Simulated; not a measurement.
SnAs: single point with PBE

SnAs:

```
CELL_PARAMETERS angstrom
0.00000 2.84050 2.84050
2.84050 0.00000 2.84050
2.84050 2.84050 0.00000
ATOMIC_POSITIONS crystal
Sn 0.00000 0.00000 0.00000
As 0.50000 0.50000 0.50000
```

```json
{
  "Program": "unnamed code",
  "Task": "single point",
  "Functional": "PBE",
  "Potentials or basis": "all-electron LAPW, scalar-relativistic",
  "Cutoff": "228 eV (chosen from the basis error)",
  "Basis error allowed": "0.001 eV/atom",
  "k mesh": "8 × 8 × 8",
  "Occupations": "gaussian, width 0.03 eV",
  "Spin": "no spin polarisation"
}
```

```
Pressure               : 4.9 GPa
Band gap on the k mesh : none (metal or under the smearing width)
```

Levels at points of the mesh, in eV from the Fermi level:
| k point | band 21 | band 22 | band 23 | band 24 | band 25 | band 26 |
| --- | --- | --- | --- | --- | --- | --- |
| (0.00, 0.00, 0.00) | -1.06 | -1.06 | -1.06 | 5.67 | 5.67 | 5.67 |
| (0.00, 0.00, -0.50) | -0.57 | -0.57 | 0.99 | 1.44 | 1.44 | 2.59 |
| (0.00, -0.50, -0.50) | -5.44 | -3.32 | -3.32 | 2.76 | 7.79 | 7.79 |

Run time: 6.3 s on 1 thread of Arm Neoverse V2, on a shared host, peak memory 0.31 GiB.
